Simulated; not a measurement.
# MnAu2 (Fmmm): notebook

The runs below take MnAu2 through single point, with PBE.

Program: an electronic-structure code. These are calculated values, not measurements. Logs are shortened: lines on timing, memory, paths and dates and some standing lists are left out, and cuts for length are marked.

**1. The cell of the first run**

It takes space group Fmmm (No. 69, orthorhombic). Conventional cell: a = 4.661 Å, b = 4.851 Å, c = 8.592 Å, α = 90.00°, β = 90.00°, γ = 90.00°. Au (site symmetry mm2) is surrounded by 3 Au at 2.58 to 2.90 Å and 4 Mn at 2.66 to 2.75 Å. Mn (site symmetry mmm) is surrounded by 10 Au at 2.66 to 3.01 Å.

**2. Single point, PBE, collinear spin, ferromagnetic start (strained by -4 %)**

The input, input.yaml:

```yaml
crystal:
  lattice:
    - [-1.71513, 1.71513, 4.296]
    - [1.71513, -1.71513, 4.296]
    - [1.64787, 1.64787, -4.296]
  atoms:
    - { symbol: Au, position: [0.65, 0.65, 0.0] }
    - { symbol: Au, position: [0.35, 0.35, 0.0] }
    - { symbol: Mn, position: [0.0, 0.0, 0.0], spin: 4.0 }
hamiltonian:
  xc: pbe
  pseudopotentials: { kind: paw }
magnetization:
  spin_polarized: true
kpoints:
  mp_grid: { grid: [8, 8, 8] }
scf:
  occupations: { method: fermi_dirac, width: 0.05 }
output:
  forces: true
  stress: true
  eigenvalues: true
  write_density: true
  write_potential: true
  elf: true
  volumetric_format: npy
```

Potentials or basis: built-in PAW.

On the command line:

```bash
$ dft run input.yaml --threads 2 --pin off --max-ram 5632MiB --backend cpu --events-out ev --progress --plain --runs-dir out
```

Standard output:

```text
Warning: RAYON_NUM_THREADS=2 ignored (pool sized by the plan → 2); use --threads N
Engine: dft, aarch64-unknown-linux-gnu
Pseudopotentials: kind: paw
Pseudopotential: Au, paw, valence charge 19, recommended cutoff 420 eV (normal), Au.paw
Pseudopotential: Mn, paw, valence charge 15, recommended cutoff 420 eV (normal), Mn.paw
Functional definition: PBE
  parameter kappa = 0.804
  parameter beta = 0.06672455060314922
  exchange = pbe_x(kappa = kappa, mu = beta*pi^2/3)
  correlation = pbe_c(beta = beta)
Crystal: 3 atoms, lattice volume = 48.567 Å³
Basis set: ecut = 420 eV, 961 PW (Γ), exchange–correlation on 72×72×72 points (8 copies of the dense FFT grid, shifted against one another)
Bands: 35, of which v1, the nominal top of the filled ones, is band 27 counted from 1 (26 counted from 0)
Symmetry: 8 space group operations
Space group: Fmmm (ITA 69), of the structure as read, at distance tolerance 3.6e-5 Å
Magnetic group: BNS 69.521 (UNI 619), of the structure as read, at distance tolerance 3.6e-5 Å
k-points: 95 of 512
Non-local potential: Au, projectors of the file, l = 0: 3, l = 1: 2, l = 2: 2, l = 3: 1
Non-local potential: Mn, projectors of the file, l = 0: 3, l = 1: 2, l = 2: 3, l = 3: 1
PAW form: soft (Blöchl's): semilocal exchange-correlation on the pseudo side does not see the compensation charge
PAW one-centre angular grid: Au, 590 points (default); XC on 64 Gauss nodes
PAW one-centre angular grid: Mn, 590 points (default); XC on 64 Gauss nodes
Initial density: superposition of atomic densities (chi_scale 0.1, normalization cell, long waves kept (reshape's long-wave potential 0.00 eV rms))
Starting moments: Σ|m| = 4 μB on 1 of 3 sites
Initial wavefunctions: pseudopotential atomic-orbital guess
Functional: x = pbe(κ = 0.804, μ = 0.2195149727645171), c = pbe(β = 0.06672455060314922)
SCF iter   1: F=—  HF=-30200.978866 eV  |F-HF|=—  |Δ(HF+E_count)|=         —  Δρ=1.20e-1 (↑9.43e-2 ↓1.20e-1)  dr2=3.47e1  dr2_m=1.20e-1  M=3.568 μB ∫|m|=3.724 μB  β_m=0.30  ethr=3.10e-3  ⟨swp⟩=5.2  Hψ=23006  notcnv=0  defer=16
Mixer restart at iter 1: flushing history
preconditioner: auto → Kerker (q_TF=auto, 2.768 Å⁻¹)  [metal: Δε(μ)=0.006 eV  Ē_g=9.072 eV  σ=0.050 eV  W_gap=0.03  n_scr=14 (ndim 8)  ℏωp=28.7 eV  f_vac=0.000  D(μ)=1.67/eV (n_scr^D=10)]
spin=Collinear: Kerker preconditioning applied to the charge; magnetization (m = ρ↑ − ρ↓) channel mixes plain (no charge-response kernel on spin).
SCF iter   2: F=—  HF=-30199.102608 eV  |F-HF|=—  |Δ(HF+E_count)|=    1.88e0  Δρ=5.44e-2 (↑4.38e-2 ↓5.44e-2)  dr2=9.07e0  dr2_m=2.33e-2  M=3.783 μB ∫|m|=3.969 μB  β_m=0.41  ethr=3.10e-3  ⟨swp⟩=3.0  Hψ=13848  notcnv=0  defer=320
SCF iter   3: F=—  HF=-30197.759436 eV  |F-HF|=—  |Δ(HF+E_count)|=    1.34e0  Δρ=1.68e-2 (↑1.68e-2 ↓1.54e-2)  dr2=1.11e0  dr2_m=1.20e-2  M=3.904 μB ∫|m|=4.121 μB  β_m=0.52  ethr=3.10e-3  ⟨swp⟩=2.7  Hψ=12136  notcnv=0  defer=336
SCF iter   4: F=—  HF=-30197.500099 eV  |F-HF|=—  |Δ(HF+E_count)|=   2.59e-1  Δρ=1.10e-2 (↑8.48e-3 ↓1.10e-2)  dr2=1.25e-1  dr2_m=4.55e-3  M=3.955 μB ∫|m|=4.195 μB  β_m=0.67  ethr=2.10e-3  ⟨swp⟩=2.2  Hψ=9493  notcnv=0  defer=354
SCF iter   5: F=—  HF=-30197.552476 eV  |F-HF|=—  |Δ(HF+E_count)|=   5.24e-2  Δρ=7.80e-3 (↑2.75e-3 ↓7.80e-3)  dr2=4.69e-2  dr2_m=3.69e-3  M=3.990 μB ∫|m|=4.236 μB  β_m=0.84  ethr=2.35e-4  ⟨swp⟩=3.0  Hψ=13698  notcnv=0  defer=362
SCF iter   6: F=—  HF=-30197.563430 eV  |F-HF|=—  |Δ(HF+E_count)|=   1.10e-2  Δρ=1.66e-3 (↑1.66e-3 ↓1.45e-3)  dr2=8.18e-4  dr2_m=8.63e-4  M=4.007 μB ∫|m|=4.252 μB  β_m=0.92  ethr=8.85e-5  ⟨swp⟩=2.4  Hψ=10994  notcnv=0  defer=362
SCF iter   7: F=—  HF=-30197.563494 eV  |F-HF|=—  |Δ(HF+E_count)|=   6.31e-5  Δρ=2.54e-4 (↑2.54e-4 ↓2.20e-4)  dr2=9.39e-5  dr2_m=7.46e-7  M=4.007 μB ∫|m|=4.253 μB  β_m=0.96  ethr=1.54e-6  ⟨swp⟩=2.0  Hψ=10944  notcnv=0  defer=360
SCF iter   8: F=—  HF=-30197.563476 eV  |F-HF|=—  |Δ(HF+E_count)|=   1.76e-5  Δρ=8.50e-5 (↑8.50e-5 ↓7.36e-5)  dr2=1.73e-5  dr2_m=2.16e-7  M=4.006 μB ∫|m|=4.252 μB  β_m=0.98  ethr=1.77e-7  ⟨swp⟩=2.1  Hψ=9293  notcnv=0  defer=361
SCF iter   9: F=—  HF=-30197.563473 eV  |F-HF|=—  |Δ(HF+E_count)|=   2.79e-6  Δρ=4.08e-5 (↑3.79e-5 ↓4.08e-5)  dr2=7.20e-7  dr2_m=5.94e-7  M=4.006 μB ∫|m|=4.253 μB  β_m=0.99  ethr=3.27e-8  ⟨swp⟩=2.3  Hψ=9381  notcnv=0  defer=362
SCF iter  10: F=—  HF=-30197.563473 eV  |F-HF|=—  |Δ(HF+E_count)|=   1.52e-7  Δρ=1.33e-5 (↑7.63e-6 ↓1.33e-5)  dr2=2.29e-7  dr2_m=5.29e-9  M=4.006 μB ∫|m|=4.253 μB  β_m=0.99  ethr=1.36e-9  ⟨swp⟩=2.3  Hψ=9483  notcnv=0  defer=362
SCF iter  11: F=—  HF=-30197.563473 eV  |F-HF|=—  |Δ(HF+E_count)|=   2.57e-8  Δρ=1.51e-6 (↑1.51e-6 ↓1.39e-6)  dr2=4.13e-9  dr2_m=4.39e-11  M=4.006 μB ∫|m|=4.252 μB  β_m=1.00  ethr=4.33e-10  ⟨swp⟩=1.9  Hψ=8007  notcnv=0  defer=362
SCF iter  12: F=-30197.563473 eV  HF=-30197.563473 eV  |F-HF|=2.98e-10  |Δ(HF+E_count)|=  4.33e-10  Δρ=4.46e-7 (↑4.46e-7 ↓3.89e-7)  dr2=3.70e-10  dr2_m=2.40e-12  M=4.006 μB ∫|m|=4.252 μB  ethr=7.79e-12  ⟨swp⟩=10.8  Hψ=41337  notcnv=0
SCF 1 converged in 12 iterations: F = -30197.563473 eV  dr2 = 3.70e-10
SCF converged after 12 iterations
Magnetization: 4.0059 μB (28.5029 up, 24.4971 down)
Absolute magnetization: 4.2553 μB (∫|ρ↑−ρ↓|, with the PAW one-centre terms)
Spin contamination: 0.1703 ħ² per cell (⟨S²⟩ above its minimum at these occupations)
Per-site moments (μB) at R_I (Å): [(0.08193782499002117, 1.06326), (0.08193782499002142, 1.06326), (3.7836745517476342, 1.0985175126283973)]
Free energy (F): -30197.563473 eV
Harris-Foulkes:  -30197.563473 eV  (|F-HF|=2.98e-10)
Internal energy: -30197.553681 eV  (E = F + TS)
E sigma→0 (E₀):  -30197.558577 eV
Entropy (-TS):   -0.009792 eV (-3.264 meV/atom)
Fermi energy:    19.170418 eV
--- Per-component energies (eV) ---
  E_band       = -662.153414
  E_kinetic    = 1512.421073
  E_local      = -5363.347938  (includes V_loc(G=0)·N_el)
  E_nonlocal   = 393.989740
  E_hartree    = 2258.929556
  E_xc         = -570.034067
  E_vxc        = -696.435563  (∫ρ·V_xc dr)
  E_paw        = -20716.528660  (= ΣΔE_a)
  E_vpaw       = -1026.642759  (= ΣTr[D̂ρ^β])
  E_aug_tail   = 0.002820  (compensation charges beyond the density's cutoff)
  E_ewald      = -7712.986204
  E_smearing   = -0.009792  (= −TS)
  E_closure    = 0.000000  (closes the sum)
  Σ components = -30197.563473   (vs F -30197.563473, Δ=0.00e0)
--- Forces (eV/Å), atoms counted from 1 ---
  atom   1  Au     0.00000000    -0.00000000     2.12935469
  atom   2  Au    -0.00000000     0.00000000    -2.12935469
  atom   3  Mn     0.00000000     0.00000000     0.00000000
  max |Σ_I F_I| component: 1.39e-17 eV/Å
--- Stress (GPa, compression-positive) ---
        6.073446       3.890085      -0.000000
        3.890085       6.073446      -0.000000
       -0.000000      -0.000000      16.137078
  P = ⅓ Tr σ = 9.4280 GPa (94.280 kbar)
--- Band table (eV; the first three rows and the last of 190) ---
  k-point 0 ↑: bands = ["-86.7264", "-86.7093", "-62.0718", "-38.3392", "-38.1678", "-38.1277", "-38.1254", "-38.1040", "-38.0803", "-30.8462", "-30.8101", "-30.7984", "9.5267", "13.4099", "13.4377", "13.6168", "13.7258", "14.0466", "14.6180", "14.6372", "14.7826", "15.0756", "15.9652", "16.0349", "16.6914", "16.6972", "17.2244", "17.7078", "21.3427", "22.3921", "28.2113", "28.4258", "28.7744", "28.8907", "29.6941"]
  k-point 1 ↑: bands = ["-86.7258", "-86.7098", "-62.0716", "-38.3365", "-38.1654", "-38.1370", "-38.1290", "-38.1051", "-38.0796", "-30.8480", "-30.8127", "-30.7977", "10.0361", "13.5128", "13.5344", "13.5915", "13.6074", "13.9822", "14.1964", "14.6562", "14.9176", "15.0436", "15.5404", "16.2192", "16.7495", "17.1484", "17.3701", "17.8684", "21.8999", "22.8552", "25.6199", "26.1284", "26.7849", "27.5008", "33.0921"]
  k-point 2 ↑: bands = ["-86.7243", "-86.7109", "-62.0711", "-38.3273", "-38.1628", "-38.1553", "-38.1378", "-38.1077", "-38.0816", "-30.8525", "-30.8175", "-30.7967", "11.2562", "12.8754", "13.4578", "13.7361", "13.8146", "14.0563", "14.3481", "14.3742", "14.9958", "15.4207", "16.0656", "16.2432", "16.8208", "17.0416", "17.6311", "17.7462", "22.9278", "22.9802", "24.2788", "24.7252", "24.7659", "25.3441", "30.2145"]
  k-point 94 ↓: bands = ["-86.6532", "-86.6484", "-57.9305", "-38.2038", "-38.1102", "-38.0671", "-38.0515", "-38.0286", "-38.0056", "-26.7723", "-26.7491", "-26.7468", "11.7815", "12.2538", "12.5299", "12.7975", "13.6600", "13.9044", "14.8142", "15.0008", "15.4004", "16.1892", "16.1964", "16.9854", "20.1224", "20.5733", "20.5924", "20.7729", "20.9666", "24.2855", "24.4206", "29.9705", "30.0728", "32.7754", "33.3521"]
```

Wall time 19 s (2 threads of Arm Neoverse V1, shared host); peak memory 0.54 GiB.

What came out:

- Free energy: -30197.5635 eV
- Pressure: 9.4 GPa
- Largest force: 2.129 eV/Å
- Band gap on the k mesh: none (metal or under the smearing width)
- Net moment: 4.01 μB per cell
- Absolute moment: 4.26 μB per cell
- Site moments: Au +0.08; Mn +3.78 μB

Forces in eV/Å, atoms in the order of the input:
```
Au   0.000  0.000  2.129
Au   0.000  0.000 -2.129
Mn   0.000  0.000  0.000
```

Stress tensor (GPa, compression positive):
```
 6.07  3.89  0.00
 3.89  6.07  0.00
 0.00  0.00 16.14
```

Caveat: forces of over 1 eV/Å show positions far from the minimum, so gaps and moduli don't describe the material at rest.

[end of part 1 of 2]
